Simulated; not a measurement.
A plane-wave run on LiRhF6

Input file of the program:

```yaml
crystal:
  lattice:
    - [2.530925, 4.383687, 0.0]
    - [-2.530925, 4.383687, 0.0]
    - [0.0, -2.922458, 4.557115]
  atoms:
    - { symbol: Li, position: [0.5, 0.5, 0.5] }
    - { symbol: Rh, position: [0.0, 0.0, 0.0] }
    - { symbol: F, position: [0.2352, 0.8902, 0.7615] }
    - { symbol: F, position: [0.6361, 0.2352, 0.7615] }
    - { symbol: F, position: [0.8902, 0.6361, 0.7615] }
    - { symbol: F, position: [0.7648, 0.1098, 0.2385] }
    - { symbol: F, position: [0.3639, 0.7648, 0.2385] }
    - { symbol: F, position: [0.1098, 0.3639, 0.2385] }
  symmetry: { tolerance: 0.0003 }
kpoints:
  mp_grid: { grid: [6, 6, 6], shift: [0, 0, 0] }
  band_path:
    path:
      - [0.0, 0.0, 0.0]
      - [0.0, 0.0, -0.5]
      - [0.26478993, -0.26478993, -0.5]
      - [0.47042015, -0.26478993, -0.23521007]
      - [0.0, -0.5, 0.0]
      - [0.0, 0.0, 0.0]
      - [0.36760504, -0.36760504, 0.0]
      - [0.36760504, -0.26478993, -0.36760504]
      - [0.5, 0.0, -0.5]
      - [0.0, 0.0, 0.0]
    npoints: 6
magnetization:
  spin_polarized: false
scf:
  occupations: { method: fermi_dirac }
  lower_state_search: "off"
  max_iter: 200
hamiltonian:
  pseudopotentials: { kind: paw }
  xc: pbesol
basis:
  ecutwfc: 420
  fft_grid_basis: typed
output:
  forces: true
  stress: true
  eigenvalues: true
  bader: true
  populations: true
  elf: true
  write_potential: true
  volumetric_format: npy
  dos:
    e_range: [-12, 8]
    de: 0.05
    projected: { site_lists: { F: [F], Li: [Li], Rh: [Rh] } }
checkpoint:
  read: saved_state
```

The saved state is an earlier solution for the same cell, perhaps on another mesh. 

Output (shortened):

```
Free energy (F): -11342.2141 eV
Harris-Foulkes:  -11342.2141 eV  (|F-HF|=2.49e-8)
Internal energy: -11341.8956 eV  (E = F + TS)
E sigma→0 (E₀):  -11342.0548 eV
Entropy (-TS):   -0.3186 eV (-39.820 meV/atom)
Fermi energy:    2.0032 eV
--- Per-component energies (eV) ---
  E_band       = -802.8936
  E_kinetic    = 1815.1955
  E_local      = -7152.9907  (includes V_loc(G=0)·N_el)
  E_nonlocal   = 761.6133
  E_hartree    = 2666.8180
  E_xc         = -695.7153
  E_vxc        = -890.3403  (∫ρ·V_xc dr)
  E_paw        = -4699.8542  (= ΣΔE_a)
  E_vpaw       = -670.0230  (= ΣTr[D̂ρ^β])
  E_aug_tail   = 0.0122  (compensation charges beyond the density's cutoff)
  E_ewald      = -4037.5051
  E_core_change = 0.5309  (= ΣΔE_core)
  E_smearing   = -0.3186  (= −TS)
--- Forces (eV/Å), atoms counted from 1 ---
  atom   1  Li     0.0000     0.0000     0.0000
  atom   2  Rh     0.0000     0.0000     0.0000
  atom   3  F      0.0543    -0.0073     0.0045
  atom   4  F     -0.0209     0.0507     0.0045
  atom   5  F     -0.0335    -0.0434     0.0045
  atom   6  F     -0.0543     0.0073    -0.0045
  atom   7  F      0.0209    -0.0507    -0.0045
  atom   8  F      0.0335     0.0434    -0.0045
--- Stress (GPa, compression-positive) ---
       -0.5580       0.0000       0.0000
        0.0000      -0.5580       0.0000
        0.0000       0.0000      -1.1201
  P = ⅓ Tr σ = -0.7453 GPa (-7.453 kbar)
--- Löwdin populations: 8 sites ---
  site symbol       q [e]
     0     Li      2.2400
     1     Rh     15.1207
     2      F      7.3986
     3      F      7.3986
     4      F      7.3986
     5      F      7.3986
     6      F      7.3986
     7      F      7.3986
  spilling = 0.0040 (of n_electrons = 62.0000)
--- Bader charges: 8 sites ---
  site symbol  charge [e]  shift [e]
     0     Li      0.9233     0.0007
     1     Rh      2.1310     0.0113
     2      F     -0.5090     0.0020
     3      F     -0.5091     0.0020
     4      F     -0.5091     0.0020
     5      F     -0.5090     0.0020
     6      F     -0.5091     0.0020
     7      F     -0.5091     0.0020
```

Origin: a database entry at a rescaled volume. Caveats: many states at the Fermi level without spin polarisation, so a magnetic state may lie lower.

The run behind this (8 atoms in its input) took 68 s of wall time on one thread (processor not recorded). The program was a development build.
